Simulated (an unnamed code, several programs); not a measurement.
Cs2HfI6 (started from an entry of an open crystallographic database), relaxed with PBE in the unnamed code (plane waves, PAW): the symmetry is Fm-3m (No. 225, cubic); a = 12.003 Å in the conventional setting, 48.03 Å³ an atom. Cs is surrounded by 12 I at 4.25 Å; Hf is surrounded by 6 I at 2.87 Å; I is surrounded by 1 Hf at 2.87 Å and 4 Cs at 4.25 Å. The cell was then scaled with its shape and fractional coordinates held, which makes it stiffer than a relaxed compression. Spin-unpolarised throughout; all numbers are computed.

```
V (Å³/atom)  E (meV/atom)
     45.150         12.51
     46.591          2.97
     48.032          0.00
     50.913          9.88
```

(1) Pass a cubic E = c₀ + c₁u + c₂u² + c₃u³, with u = V − 47.671 Å³, through these points.

(2) Where is the minimum, and what bulk modulus follows?

(3) Predict the energy and the pressure at the withheld volume, 49.472 Å³.

Answers

(1) c₀ = 0.18, c₁ = -1.001, c₂ = 1.407, c₃ = -0.0541 (meV and Å³).

(2) dE/du = 0 at u = +0.363, so V₀ = 48.03 Å³. B = V₀ d²E/dV² = 48.03 × (2c₂ + 6c₃u) = 48.03 × 2.696 = 129 meV/Å³, and 1 meV/Å³ is 0.16022 GPa: 21 GPa. A third-order Birch-Murnaghan fit to all five points gives 48.04 Å³ and 21 GPa.

(3) With u = +1.801: E ≈ 2.62 meV and P = −dE/dV ≈ -0.57 GPa. The run gives 2.58 meV and, from its stress, -0.56 GPa.

Timing: 5 of the runs behind this (PBE single point; inputs of 9 atoms) took 7.7 to 9.6 s of wall time each (median 8.4 s), on 2 threads of Arm Neoverse V2. Launch command: `dft run input.yaml --threads 2 --pin off --max-ram 3686MiB --backend cpu --events-out ev --progress --plain --runs-dir out`. The hosts were shared, and the unnamed code was a development build.
